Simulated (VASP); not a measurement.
# AgBr (Fm-3m) in VASP: further runs

Runs on AgBr. Level: r2SCAN. Tasks: single point.

All numbers are computed with VASP 6.6.1; they aren't measurements. Logs are shortened: lines on timing, memory, paths and dates and some standing lists are left out, and cuts for length are marked.

### 1 Starting point

Symmetry: Fm-3m, No. 225, cubic system. The conventional cell has a = 5.784 Å, b = 5.784 Å, c = 5.784 Å, α = 90.00°, β = 90.00°, γ = 90.00°. Ag (site symmetry m-3m) has 6 Br at 2.89 Å as nearest neighbours. Br (site symmetry m-3m) is surrounded by 6 Ag at 2.89 Å.

The cell is a database's computed one.

### 2 Single point, r2SCAN

The input, POSCAR:

```
AgBr
1.0
    0.0000000000      2.8921694793      2.8921694793
    2.8921694793      0.0000000000      2.8921694793
    2.8921694793      2.8921694793      0.0000000000
Ag Br
1 1
Direct
    0.0000000000      0.0000000000      0.0000000000
    0.5000000000      0.5000000000      0.5000000000
```

The input, INCAR.step1:

```
ALGO = Normal ; EDIFF = 1E-4
ENCUT = 520 ; GGA = PE
ISMEAR = -1 ; LASPH = T
LCHARG = F ; LREAL = F
LWAVE = T ; NBANDS = 16
NELM = 100 ; PREC = Accurate
SIGMA = 0.02
```

The input, INCAR.step2:

```
ALGO = Normal ; EDIFF = 1E-6
ENCUT = 520 ; ISIF = 2
ISMEAR = -1 ; ISTART = 1
LASPH = T ; LCHARG = T
LELF = T ; LMIXTAU = T
LREAL = F ; LVHAR = T
LWAVE = F ; METAGGA = R2SCAN
NBANDS = 16 ; NELM = 100
PREC = Accurate ; SIGMA = 0.02
```

The input, KPOINTS:

```
k-points
0
Gamma
  7 7 7
```

Potentials or basis: VASP PAW PBE potentials, release 64 (Ag, Br).

On the command line:

```sh
$ cat potpaw_PBE.64/Ag/POTCAR potpaw_PBE.64/Br/POTCAR > POTCAR
$ cp INCAR.step1 INCAR
$ mpirun -np 1 vasp_std > vasp.out
$ cp INCAR.step2 INCAR
$ mpirun -np 1 vasp_std > vasp.out
```

OUTCAR:

```text
EDIFF = 1E-6
   ENCUT = 520
   ISIF = 2
   ISMEAR = -1
   ISTART = 1
   LASPH = T
   LREAL = F
   METAGGA = R2SCAN
   NELM = 100
   PREC = Accurate

 ion  position               nearest neighbor table
   1  0.000  0.000  0.000-   2 2.89   2 2.89   2 2.89   2 2.89   2 2.89   2 2.89
   2  0.500  0.500  0.500-   1 2.89   1 2.89   1 2.89   1 2.89   1 2.89   1 2.89

  LATTYP: Found a face centered cubic cell.
 ALAT       =     5.7843389586

  Lattice vectors:

 A1 = (   0.0000000000,   2.8921694793,   2.8921694793)
 A2 = (   2.8921694793,   0.0000000000,   2.8921694793)
 A3 = (   2.8921694793,   2.8921694793,   0.0000000000)

Analysis of symmetry for initial positions (statically):
=====================================================================
 Subroutine PRICEL returns:
 Original cell was already a primitive cell.

 Routine SETGRP: Setting up the symmetry group for a
 face centered cubic supercell.

 Subroutine GETGRP returns: Found 48 space group operations
 (whereof 48 operations were pure point group operations)
 out of a pool of 48 trial point group operations.

The static configuration has the point symmetry O_h .

Analysis of symmetry for dynamics (positions and initial velocities):
=====================================================================
 Subroutine PRICEL returns:
 Original cell was already a primitive cell.

 Routine SETGRP: Setting up the symmetry group for a
 face centered cubic supercell.

 Subroutine GETGRP returns: Found 48 space group operations
 (whereof 48 operations were pure point group operations)
 out of a pool of 48 trial point group operations.

The dynamic configuration has the point symmetry O_h .

 Subroutine INISYM returns: Found 48 space group operations
 (whereof 48 operations are pure point group operations),
 and found     1 'primitive' translations

----------------------------------------------------------------------------------------

                                     Primitive cell

  volume of cell :      48.3839

  direct lattice vectors                    reciprocal lattice vectors
     0.000000000  2.892169479  2.892169479    -0.172880602  0.172880602  0.172880602
     2.892169479  0.000000000  2.892169479     0.172880602 -0.172880602  0.172880602
     2.892169479  2.892169479  0.000000000     0.172880602  0.172880602 -0.172880602

  length of vectors
     4.090145302  4.090145302  4.090145302     0.299437986  0.299437986  0.299437986

  position of ions in fractional coordinates (direct lattice)
     0.000000000  0.000000000  0.000000000
     0.500000000  0.500000000  0.500000000

  ion indices of the primitive-cell ions
   primitive index   ion index
                 1           1
                 2           2

----------------------------------------------------------------------------------------

 KPOINTS: k-points

Automatic generation of k-mesh.
 Grid dimensions read from file:
 generate k-points for:    7    7    7

 Generating k-lattice:

  Cartesian coordinates                     Fractional coordinates (reciprocal lattice)
    -0.024697229  0.024697229  0.024697229     0.142857143  0.000000000  0.000000000
     0.024697229 -0.024697229  0.024697229     0.000000000  0.142857143  0.000000000
     0.024697229  0.024697229 -0.024697229     0.000000000  0.000000000  0.142857143

  Length of vectors
     0.042776855  0.042776855  0.042776855

  Shift w.r.t. Gamma in fractional coordinates (k-lattice)
     0.000000000  0.000000000  0.000000000

 Subroutine IBZKPT returns following result:
 ===========================================

 Found     20 irreducible k-points:

 Following reciprocal coordinates:
            Coordinates               Weight
  0.000000  0.000000  0.000000      1.000000
  0.142857  0.000000  0.000000      8.000000
  0.285714  0.000000  0.000000      8.000000
  0.428571  0.000000  0.000000      8.000000
  0.142857  0.142857  0.000000      6.000000
  0.285714  0.142857  0.000000     24.000000
[... 12 lines left out ...]
 -0.428571  0.428571  0.142857     24.000000
 -0.285714  0.428571  0.142857     24.000000
   k-points           NKPTS =     20   k-points in BZ     NKDIM =     20   number of bands    NBANDS=     16
   number of dos      NEDOS =    301   number of ions     NIONS =      2
   total plane-waves  NPLWV =  27000
   dimension x,y,z NGX =    30 NGY =   30 NGZ =   30
   dimension x,y,z NGXF=    60 NGYF=   60 NGZF=   60
   ions per type =               1   1
   NGX,Y,Z   is equivalent  to a cutoff of  12.19, 12.19, 12.19 a.u.
   NGXF,Y,Z  is equivalent  to a cutoff of  24.39, 24.39, 24.39 a.u.
 SYSTEM =  unknown system
   PREC   = accura    normal or accurate (medium, high low for compatibility)
   ISTART =      1    job   : 0-new  1-cont  2-samecut
   ICHARG =      0    charge: 1-file 2-atom 10-const
   ISPIN  =      1    spin polarized calculation?
   LNONCOLLINEAR =      F non collinear calculations
   LSORBIT =      F    spin-orbit coupling
   LASPH  =      T    aspherical Exc in radial PAW
   ENCUT  =  520.0 eV  38.22 Ry    6.18 a.u.   7.60  7.60  7.60*2*pi/ulx,y,z
   NELM   =    100;   NELMIN=  2; NELMDL=  0     # of ELM steps
   EDIFF  = 0.1E-05   stopping-criterion for ELM
   LREAL  =      F    real-space projection
   EDIFFG = 0.1E-04   stopping-criterion for IOM
   NSW    =      0    number of steps for IOM
   IBRION =     -1    ionic relax: 0-MD 1-quasi-New 2-CG
   NFREE  =      0    steps in history (QN), initial steepest desc. (CG)
   ISIF   =      2    stress and relaxation
   ISYM   =      2    0-nonsym 1-usesym 2-fastsym
   POTIM  = 0.5000    time-step for ionic-motion
   TEBEG  =    0.0;   TEEND  =   0.0 temperature during run
   PSTRESS=    0.0 pullay stress
   NELECT =      18.0000    total number of electrons
   NUPDOWN=      -1.0000    fix difference up-down
   EMIN   =  10.00;   EMAX   =-10.00  energy-range for DOS
   EFERMI =   0.00;   METHOD = LEGACY
   ISMEAR =    -1;   SIGMA  =   0.02  broadening in eV -4-tet -1-fermi 0-gaus
   EFERMI_NEDOS =   21; number of points for ismear=-14 and -15
   IALGO  =     38    algorithm
   IMIX   =      4    mixing-type and parameters
     AMIX     =   0.40;   BMIX     =  1.00
     AMIX_MAG =   1.60;   BMIX_MAG =  1.00
  volume/ion in A,a.u.               =      24.19       163.26
  Fermi-wavevector in a.u.,A,eV,Ry     =   1.177421  2.225004 18.862045  1.386321
  Thomas-Fermi vector in A             =   2.313768
   LORBIT       =      0    0 simple, 1 ext, 2 COOP (PROOUT), +10 PAW based schemes
   METAGGA = R2SCAN    functional components
   LHFCALC =     F    Hartree Fock is set to
   AEXX    =    0.0000 exact exchange contribution
   IVDW    =     0    specifies the selected vdW correction
   LEPSILON=     F    determine dielectric tensor
   LRPA    =     F    only Hartree local field effects (RPA)
 non-spin polarized calculation
  energy-cutoff  :      520.00
  volume of cell :       48.38
 maximum number of plane-waves:      1317
   NGX = 15   NGY = 15   NGZ = 15

 number of electron      18.0000004 magnetization

 Free energy of the ion-electron system (eV)
  ---------------------------------------------------
  ext. energy  EPLUGINS =         0.00000000
  ---------------------------------------------------
  free energy    TOTEN  =       -35.51424828 eV

  energy without entropy =      -35.51424828  energy(sigma->0) =      -35.51424828

 E-fermi :   3.4641     XC(G=0): -10.2469

 val. band max:        2.9687173963   @ k =   0.4286   0.0000   0.0000
 cond. band min:       4.2845392124   @ k =   0.0000   0.0000   0.0000
 fundamental gap:      1.3158218161
 Fermi energy:         3.4640684998

 k-point     1 :       0.0000    0.0000    0.0000
  band No.  band energies     occupation
      1     -12.4176      2.00000
      2       0.3569      2.00000
      3       0.3569      2.00000
      4       0.3569      2.00000
      5       0.3642      2.00000
      6       0.3642      2.00000
[... 8 lines left out ...]
     15      15.6018      0.00000
     16      15.6018      0.00000

 k-point     2 :       0.1429    0.0000    0.0000
  band No.  band energies     occupation
      1     -12.3431      2.00000
      2      -0.1521      2.00000
      3      -0.1521      2.00000
      4      -0.1410      2.00000
      5       0.4090      2.00000
      6       0.4090      2.00000
[... 8 lines left out ...]
     15      14.5705      0.00000
     16      14.9453      0.00000

 k-point     3 :       0.2857    0.0000    0.0000
  band No.  band energies     occupation
      1     -12.1671      2.00000
      2      -1.2710      2.00000
      3      -0.7199      2.00000
      4      -0.7199      2.00000
      5       0.5276      2.00000
      6       0.5276      2.00000
[... 8 lines left out ...]
     15      15.2565      0.00000
     16      15.2565      0.00000

 k-point     4 :       0.4286    0.0000    0.0000
  band No.  band energies     occupation
      1     -12.0162      2.00000
      2      -2.0032      2.00000
      3      -1.0299      2.00000
      4      -1.0299      2.00000
      5       0.6262      2.00000
      6       0.6262      2.00000
[... 8 lines left out ...]
     15      16.5500      0.00000
     16      16.5501      0.00000
[... 248 lines left out ...]
 k-point    18 :      -0.4286    0.2857    0.1429
  band No.  band energies     occupation
      1     -11.9712      2.00000
      2      -1.5788      2.00000
      3      -0.9748      2.00000
      4      -0.7863      2.00000
      5       0.5730      2.00000
      6       0.6555      2.00000
[... 8 lines left out ...]
     15      16.7096      0.00000
     16      18.1686      0.00000

 k-point    19 :      -0.4286    0.4286    0.1429
  band No.  band energies     occupation
      1     -11.9585      2.00000
      2      -1.2304      2.00000
      3      -0.7505      2.00000
      4      -0.4557      2.00000
      5       0.5844      2.00000
      6       0.6889      2.00000
[... 8 lines left out ...]
     15      17.5191      0.00000
     16      18.8412      0.00000

 k-point    20 :      -0.2857    0.4286    0.1429
  band No.  band energies     occupation
      1     -11.9381      2.00000
      2      -1.1869      2.00000
      3      -0.9074      2.00000
      4      -0.8048      2.00000
      5       0.6112      2.00000
      6       0.6935      2.00000
[... 8 lines left out ...]
     15      16.4596      0.00000
     16      18.9584      0.00000

------------------------ aborting loop because EDIFF is reached ----------------------------------------

  FORCE on cell =-STRESS in cart. coord.  units (eV):
  Direction    XX          YY          ZZ          XY          YZ          ZX
  --------------------------------------------------------------------------------------
  -------------------------------------------------------------------------------------
  Total       -0.0062060     -0.0062060     -0.0062060      0.0000000      0.0000000      0.0000000
  in kB       -0.2055032     -0.2055032     -0.2055032      0.0000000      0.0000000      0.0000000
  external PRESSURE =      -0.2055032 kB  Pullay stress =       0.0000000 kB

 VOLUME and BASIS-vectors are now :
 -----------------------------------------------------------------------------
  energy-cutoff  :      520.00
  volume of cell :       48.38
      direct lattice vectors                 reciprocal lattice vectors
     0.000000000  2.892169479  2.892169479    -0.172880602  0.172880602  0.172880602
     2.892169479  0.000000000  2.892169479     0.172880602 -0.172880602  0.172880602
     2.892169479  2.892169479  0.000000000     0.172880602  0.172880602 -0.172880602

 POSITION                                       TOTAL-FORCE (eV/Angst)
 -----------------------------------------------------------------------------------
      0.00000      0.00000      0.00000        -0.000000      0.000000      0.000000
      2.89217      2.89217      2.89217         0.000000     -0.000000     -0.000000
 -----------------------------------------------------------------------------------
    total drift:                               -0.000000      0.000000      0.000000

  FREE ENERGIE OF THE ION-ELECTRON SYSTEM (eV)
  ---------------------------------------------------
  free  energy   TOTEN  =       -35.5142482806 eV

  energy  without entropy=      -35.5142482806  energy(sigma->0) =      -35.51424828
```

Wall time 46 s (1 thread of AMD EPYC 9R45 (Zen 5), shared host); peak memory 0.15 GiB.

Results:

| Property | Result |
| --- | --- |
| Free energy | -35.5142 eV |
| Pressure | 0.0 GPa |
| Band gap on the k mesh | 1.32 eV, indirect (least direct gap 3.19 eV) |

Levels at points of the mesh, in eV from the valence-band top:
```
           k point  band 7  band 8  band 9  band 10  band 11  band 12
(0.00, 0.00, 0.00)   -1.87   -1.87   -1.87     1.32    10.49    10.49
```

Caveat: the PAW data sets were made with another functional, which shifts forces and pressure a little; an odd mesh through Γ misses points on the zone boundary, where band edges often lie.

### 3 Single point, r2SCAN (volume scaled by 0.975)

The input, POSCAR:

```
AgBr
1.0
    0.0000000000      2.8678643850      2.8678643850
    2.8678643850      0.0000000000      2.8678643850
    2.8678643850      2.8678643850      0.0000000000
Ag Br
1 1
Direct
    0.0000000000      0.0000000000      0.0000000000
    0.5000000000      0.5000000000      0.5000000000
```

The input, INCAR.step1:

```
SYSTEM = AgBr
ALGO = Normal
EDIFF = 1E-4
ENCUT = 520
GGA = PE
ISMEAR = -1
LASPH = .True.
LCHARG = .False.
LREAL = .False.
LWAVE = .True.
NBANDS = 16
NELM = 100
PREC = Accurate
SIGMA = 0.02
```

The input, INCAR.step2:

```
SYSTEM = AgBr
ALGO = Normal
EDIFF = 1E-6
ENCUT = 520
ISIF = 2
ISMEAR = -1
ISTART = 1
LASPH = .True.
LCHARG = .False.
LMIXTAU = .True.
LREAL = .False.
LWAVE = .False.
METAGGA = R2SCAN
NBANDS = 16
NELM = 100
PREC = Accurate
SIGMA = 0.02
```

The input, KPOINTS:

```
k-points
0
Gamma
  7 7 7
  0 0 0
```

Potentials or basis: VASP PAW PBE potentials, release 64 (Ag, Br).

On the command line:

```sh
$ cat potpaw_PBE.64/Ag/POTCAR potpaw_PBE.64/Br/POTCAR > POTCAR
$ cp INCAR.step1 INCAR
$ mpirun -np 1 vasp_std > vasp.out
$ cp INCAR.step2 INCAR
$ mpirun -np 1 vasp_std > vasp.out
```

Run time: 44 s. Hardware: 1 thread of AMD EPYC 9R45 (Zen 5), shared host; peak memory 0.14 GiB.

Results (log left out):

```
Free energy            : -35.5096 eV
Pressure               : 1.2 GPa
Band gap on the k mesh : 1.32 eV, indirect (least direct gap 3.29 eV)
```

Levels at points of the mesh, in eV from the valence-band top:
```csv
k point,band 7,band 8,band 9,band 10,band 11,band 12
"(0.00, 0.00, 0.00)",-1.97,-1.97,-1.97,1.32,10.49,10.49
```

Caveat: the PAW data sets were made with another functional, which shifts forces and pressure a little; an odd mesh through Γ misses points on the zone boundary, where band edges often lie.

### 4 Single point, r2SCAN

The input, POSCAR:

```
AgBr
1.0
    0.0000000000      2.8921694793      2.8921694793
    2.8921694793      0.0000000000      2.8921694793
    2.8921694793      2.8921694793      0.0000000000
Ag Br
1 1
Direct
    0.0000000000      0.0000000000      0.0000000000
    0.5000000000      0.5000000000      0.5000000000
```

The input, INCAR.step1:

```
SYSTEM = AgBr
PREC = Accurate
ENCUT = 520
ISMEAR = -1
SIGMA = 0.02
LREAL = .False.
LASPH = .True.
NELM = 100
NBANDS = 16
GGA = PE
ALGO = Normal
EDIFF = 1E-4
LWAVE = .True.
LCHARG = .False.
```

The input, INCAR.step2:

```
SYSTEM = AgBr
PREC = Accurate
ENCUT = 520
EDIFF = 1E-6
ISMEAR = -1
SIGMA = 0.02
LREAL = .False.
LASPH = .True.
NELM = 100
ALGO = Normal
ISIF = 2
LWAVE = .False.
LCHARG = .False.
METAGGA = R2SCAN
LMIXTAU = .True.
NBANDS = 16
ISTART = 1
```

The input, KPOINTS:

```
Automatic mesh
0
Gamma
  2 2 2
  0 0 0
```

On the command line:

```sh
$ cat potpaw_PBE.64/Ag/POTCAR potpaw_PBE.64/Br/POTCAR > POTCAR
$ cp INCAR.step1 INCAR
$ mpirun -np 1 vasp_std > vasp.out
$ cp INCAR.step2 INCAR
$ mpirun -np 1 vasp_std > vasp.out
```

Run time: 16 s. Hardware: 1 thread of Intel Xeon Platinum 8488C (Sapphire Rapids), shared host; peak memory 0.16 GiB.

It converged, with:

```
Free energy            : -34.6744 eV
Pressure               : 6.0 GPa
Band gap on the k mesh : 1.15 eV, indirect (least direct gap 2.97 eV)
```

Levels at points of the mesh, in eV from the valence-band top:
```
           k point  band 7  band 8  band 9  band 10  band 11  band 12
(0.00, 0.00, 0.00)   -1.82   -1.82   -1.82     1.15    10.32    10.32
(0.50, 0.00, 0.00)   -2.22    0.00    0.00     4.18     7.05     7.30
(0.50, 0.50, 0.00)   -2.50   -2.50   -2.36     2.05     7.31     9.59
```

Caveat: the k mesh is coarse (spacing up to 0.94 Å⁻¹), so the values aren't converged; the PAW data sets were made with another functional, which shifts forces and pressure a little.

### 5 Single point, r2SCAN (equal xy, yz and zx shear strains of +4 %)

The input, POSCAR:

```
AgBr
1.0
    0.1156867792      2.9500128689      2.9500128689
    2.9500128689      0.1156867792      2.9500128689
    2.9500128689      2.9500128689      0.1156867792
Ag Br
1 1
Direct
    0.0000000000      0.0000000000      0.0000000000
    0.5000000000      0.5000000000      0.5000000000
```

The input, INCAR.step1:

```
SYSTEM = AgBr
PREC = Accurate ; ENCUT = 520
ISMEAR = -1 ; SIGMA = 0.02
LREAL = .FALSE. ; LASPH = .TRUE.
NELM = 80 ; NBANDS = 16
GGA = PE ; ALGO = Normal
EDIFF = 1E-4 ; LWAVE = .TRUE.
LCHARG = .FALSE.
```

The input, INCAR.step2:

```
SYSTEM = AgBr
PREC = Accurate ; ENCUT = 520
EDIFF = 1E-6 ; ISMEAR = -1
SIGMA = 0.02 ; LREAL = .FALSE.
LASPH = .TRUE. ; NELM = 80
ALGO = Normal ; ISIF = 2
LWAVE = .FALSE. ; LCHARG = .FALSE.
METAGGA = R2SCAN ; LMIXTAU = .TRUE.
NBANDS = 16 ; ISTART = 1
```

The input, KPOINTS:

```
Automatic mesh
0
G
  7 7 7
  0 0 0
```

On the command line:

```sh
$ cat potpaw_PBE.64/Ag/POTCAR potpaw_PBE.64/Br/POTCAR > POTCAR
$ cp INCAR.step1 INCAR
$ mpirun -np 1 vasp_std > vasp.out
$ cp INCAR.step2 INCAR
$ mpirun -np 1 vasp_std > vasp.out
```

It took 57 s on 1 thread of Intel Xeon Platinum 8488C (Sapphire Rapids), shared host; peak memory 0.2 GiB.

The run converged. Its results:

```yaml
Free_energy: -35.5087 eV
Pressure: 0.0 GPa
Band_gap_on_the_k_mesh: 1.27 eV, indirect (least direct gap 3.06 eV)
```

Stress tensor (GPa, compression positive):
```
-0.03 -0.32 -0.32
-0.32 -0.03 -0.32
-0.32 -0.32 -0.03
```

Levels at points of the mesh, in eV from the valence-band top:
| k point | band 5 | band 6 | band 7 | band 8 | band 9 | band 10 | band 11 | band 12 | band 13 | band 14 |
| --- | --- | --- | --- | --- | --- | --- | --- | --- | --- | --- |
| (0.00, 0.00, 0.00) | -2.60 | -2.60 | -2.10 | -1.78 | -1.78 | 1.27 | 10.00 | 10.72 | 10.72 | 11.59 |

Caveat: the PAW data sets were made with another functional, which shifts forces and pressure a little; an odd mesh through Γ misses points on the zone boundary, where band edges often lie.

### 6 Summary

| cell | k mesh | mesh quality | gap on the mesh (eV) | pressure (GPa) |
| --- | --- | --- | --- | --- |
| as given | 7 × 7 × 7 | not flagged | 1.32 | 0.0 |
| volume scaled by 0.975 | 7 × 7 × 7 | not flagged | 1.32 | 1.2 |
| as given | 2 × 2 × 2 | coarse | 1.15 | 6.0 |
| equal xy, yz and zx shear strains of +4 % | 7 × 7 × 7 | not flagged | 1.27 | 0.0 |

Alike in all rows: task single point; level r2SCAN; potentials or basis VASP PAW PBE potentials, release 64 (Ag, Br); no spin polarisation; cutoff (eV) 520; smearing fermi-dirac 0.02 eV.

Caveats: some runs use coarse meshes; the PAW data sets were made with another functional, which shifts forces and pressure a little; an odd mesh through Γ misses points on the zone boundary, where band edges often lie (some runs).

Absolute energies hang on the potentials; compare differences alone.
